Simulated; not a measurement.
Eu2O3:

```
Eu O
1.0
     3.78830    0.00000    0.00000
    -1.89415    3.28076    0.00000
     0.00000    0.00000    5.82084
Eu O
2 3
Cartesian
  0.0000 2.1872 1.4112
  1.8941 1.0936 4.4096
  0.0000 2.1872 3.7900
  1.8941 1.0936 2.0309
  0.0000 0.0000 0.0000
```

Measurements of this composition are mostly on another form, of space group No. 206.

Base run:

```yaml
Program: an electronic-structure code
Functional: PBEsol
Potentials_or_basis: built-in PAW
Cutoff: 420 eV
Density_cutoff: 1680 eV
k_mesh: 8 × 8 × 5
Occupations: fermi-dirac, width 0.05 eV
Spin: collinear spin, ferromagnetic start
Starting_moments: "[7.0, 7.0, 0.0, 0.0, 0.0] μB"
```

Its results: band gap on the k mesh none (metal or under the smearing width); pressure -4.7 GPa; net moment 12.00 μB per cell; site moments Eu +5.98; O -0.15, -0.20 μB; largest force 0.267 eV/Å.

The run is repeated on the same cell with these changes: functional from PBEsol to LDA. What comes out?

Band gap on the k mesh none (metal or under the smearing width); pressure -9.2 GPa; net moment 12.00 μB per cell; site moments Eu +5.98; O -0.14, -0.20 μB; largest force 0.378 eV/Å.

LDA binds more tightly than PBEsol, so the same cell stands under less pressure.

Caveats: spin-orbit coupling is left out, which moves the levels of the heavy elements; without U or exact exchange the f levels are misplaced, which can close gaps and shift moments and volumes; the PAW data sets come from PBE, with cores solved anew for the run's functional, which leaves a small shift of forces and pressure.

Not every run made on this cell is shown here.

Wall time of the runs with 5 atoms in the input: PBEsol band structure, 29 s on 2 threads of Arm Neoverse V1; LDA band structure, 76 s on 2 threads of AMD EPYC (Zen 3). Launch command: `dft run input.yaml --threads 2 --pin off --max-ram 5632MiB --backend cpu --events-out ev --progress --plain --runs-dir out`. The times give a sense of scale, and aren't a controlled comparison. The hosts were shared with other jobs. The program was a development build.
